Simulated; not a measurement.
SiO2 under pressure: fit and missing row

SiO2, Ama2, a = 8.253 Å, b = 8.763 Å, c = 4.958 Å. This isn't the usual stable structure of the compound. The program: LDA, PAW, 420 eV, Γ-centred 4×6×6 mesh on 12 atoms, Gaussian smearing 0.02 eV; no spin polarisation. Cell and atoms are relaxed at each pressure, and no other structure is tried, so the rows at high pressure may lie past a change of phase.

```
V (Å³/atom) P (GPa)
          ?    20.00
     11.455     9.99
     12.598     4.99
     13.780     1.95
     14.938    -0.01
     16.643    -1.99
```

Q: Take V0 = 14.938 Å³/atom, count pressures from its P0 = -0.01 GPa, fit the third-order Birch–Murnaghan form to the other rows, and predict the missing volume.

A: With the Eulerian strain f = ½[(V0/V)^(2/3) − 1] and y = (P − P0)/[3f(1 + 2f)^(5/2)], the form is the line y = B0 + 1.5 B0 (B0′ − 4) f. Rows (f, y): 0.09681, 22.12; 0.06014, 20.86; 0.02763, 20.67; -0.03476, 22.74. Means f = 0.03745, y = 21.598; Σ(Δf)² = 0.009349, ΣΔfΔy = -0.05911; the slope is their ratio. y = 21.83 − 6.323 f GPa, so B0 = 21.8 GPa and B0′ = 4 + 2 × (-6.323)/(3 × 21.83) = 3.81. P = 20.00 GPa is met at f = 0.16003 (y = 20.818), so V = V0 (1 + 2f)^(−3/2) = 9.849 Å³/atom. The run gave 10.183 Å³/atom, so the fit is 0.334 Å³/atom too low, 5.2 % of the span of the series, against an rms of 0.064 Å³/atom on the fitted rows. The row lies outside the fitted range. The points of y bend away from a line: a fourth-order term fitted to them gives P = 21.08 GPa at this row's volume (the line 17.28, the run 20.00). With a term in f² added B0′ becomes 3.05, so this figure hangs on the form.

Cost: 6 runs of about 51 core-minutes in all, on Intel Xeon Processor @ 2.50GHz (Skylake/Cascade Lake) (shared hosts).